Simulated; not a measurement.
# Pr2SO2: single point with PBE

Crystal: Pr2SO2.

```
Pr S O
1.0
     4.00789    0.00000    0.00000
    -2.00395    3.47093    0.00000
     0.00000    0.00000    6.87975
Pr S O
2 1 2
Direct
  0.34204 0.66397 0.27798
  0.66792 0.32421 0.71596
  0.99283 0.98539 0.00426
  0.67122 0.34090 0.37644
  0.34636 0.67009 0.62218
```

The cell comes from a database or a generator and needn't be the stable form of this composition.

The cell isn't the ideal one: atoms moved at random, drawn with an rms of 0.05 Å.

* Program: an electronic-structure code
* Task: single point
* Functional: PBE
* Potentials or basis: built-in PAW
* Cutoff: 420 eV (not typed: the program's choice for these potentials)
* k mesh: 8 × 8 × 4
* Occupations: fermi-dirac, width 0.05 eV
* Spin: collinear spin, ferromagnetic start
* Starting moments: [2.0, 2.0, 0.0, 0.0, 0.0] μB

```yaml
Pressure: -3.3 GPa
Band_gap_on_the_k_mesh: none (metal or under the smearing width)
Net_moment: 4.00 μB per cell
Absolute_moment: 4.31 μB per cell
Site_moments: Pr +1.87, +1.88; S -0.05; O -0.05 μB
```

Stress tensor (GPa, compression positive):
```
-3.21  0.05 -0.14
 0.05 -3.57  0.02
-0.14  0.02 -3.13
```

Levels at points of the mesh, in eV from the Fermi level:
Spin up:
```tsv
k point	band 20	band 21	band 22	band 23	band 24	band 25	band 26	band 27	band 28	band 29
(0.00, 0.00, 0.00)	-2.08	-0.40	-0.17	-0.16	0.01	0.15	0.25	0.40	0.50	0.50
(0.00, 0.00, -0.50)	-2.03	-0.22	-0.20	-0.11	-0.07	-0.03	0.29	0.48	0.49	0.55
(0.00, -0.50, 0.00)	-2.52	-0.23	-0.17	-0.15	-0.03	0.01	0.13	0.44	0.51	0.52
(0.00, -0.50, -0.50)	-2.51	-0.23	-0.17	-0.15	-0.04	0.07	0.10	0.37	0.50	0.53
(-0.50, 0.00, 0.00)	-2.50	-0.27	-0.17	-0.12	-0.09	-0.01	0.06	0.39	0.49	0.53
(-0.50, 0.00, -0.50)	-2.52	-0.23	-0.18	-0.17	-0.03	0.03	0.10	0.33	0.48	0.54
(-0.50, -0.50, 0.00)	-2.53	-0.23	-0.19	-0.15	-0.01	0.00	0.14	0.45	0.49	0.52
(-0.50, -0.50, -0.50)	-2.56	-0.22	-0.18	-0.15	-0.02	0.07	0.11	0.37	0.50	0.51
```
Spin down:
```
              k point  band 16  band 17  band 18  band 19  band 20  band 21  band 22  band 23  band 24  band 25
   (0.00, 0.00, 0.00)    -4.27    -4.22    -2.19    -2.07    -2.04     0.98     1.25     1.27     1.40     1.49
  (0.00, 0.00, -0.50)    -4.13    -3.21    -3.19    -1.98    -1.97     1.14     1.21     1.27     1.38     1.49
  (0.00, -0.50, 0.00)    -3.61    -3.25    -3.11    -2.73    -2.47     0.95     1.23     1.29     1.38     1.40
 (0.00, -0.50, -0.50)    -3.57    -3.19    -3.16    -2.58    -2.47     1.03     1.22     1.28     1.38     1.45
  (-0.50, 0.00, 0.00)    -3.62    -3.25    -3.12    -2.69    -2.45     0.98     1.30     1.34     1.38     1.42
 (-0.50, 0.00, -0.50)    -3.56    -3.19    -3.18    -2.55    -2.47     1.01     1.28     1.33     1.36     1.43
 (-0.50, -0.50, 0.00)    -3.58    -3.30    -3.12    -2.74    -2.48     0.94     1.22     1.28     1.39     1.41
(-0.50, -0.50, -0.50)    -3.56    -3.20    -3.16    -2.58    -2.51     1.04     1.20     1.27     1.39     1.45
```

Run time: 7.7 min on 2 threads of Arm Neoverse V1 (shared host), peak memory 1.2 GiB.

Caveat: the magnetic or orbital state may not be the lowest; spin-orbit coupling is left out, which moves the levels of the heavy elements; without U or exact exchange the f levels are misplaced, which can close gaps and shift moments and volumes. The state reached can hang on the start; a lower one may exist.
